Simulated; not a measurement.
The system is SnS2 (Berndtite-2T).

```
CELL_PARAMETERS angstrom
3.63900 0.00000 0.00000
-1.81950 3.15147 0.00000
0.00000 0.00000 5.86800
ATOMIC_POSITIONS crystal
Sn 0.00000 0.00000 0.00000
S 0.66667 0.33333 0.75000
S 0.33333 0.66667 0.25000
```

Base run:

```yaml
Program: an electronic-structure code
Functional: PBEsol
Potentials_or_basis: all-electron LAPW, scalar-relativistic
Cutoff: 218 eV (chosen from the basis error)
Basis_error_allowed: 0.002 eV/atom
k_mesh: 8 × 8 × 5
Occupations: fermi-dirac, width 0.05 eV
Spin: no spin polarisation
```

Its results: band gap on the k mesh 1.37 eV, indirect (least direct gap 1.87 eV); pressure 1.2 GPa; largest force 0.097 eV/Å.

Question: The run is repeated on the same cell with these changes: functional from PBEsol to PBE. What comes out?

Answer: Band gap on the k mesh 1.47 eV, indirect (least direct gap 1.95 eV); pressure 4.3 GPa; largest force 0.246 eV/Å.

PBE binds less tightly than PBEsol, so the same cell stands under more pressure.

Caveats: spin-orbit coupling is left out, which moves the levels of the heavy elements; this functional lacks dispersion, which binds the layers, so the pressure and a relaxed spacing across them are unreliable.

A k mesh can miss the band edges.

Wall times with 3 atoms in the input: PBE band structure, 11 s on 2 threads of Arm Neoverse V2; PBEsol band structure, 12 s on 2 threads of Arm Neoverse V1. This isn't a like-for-like benchmark. The hosts were shared with other jobs. The program was a development build.
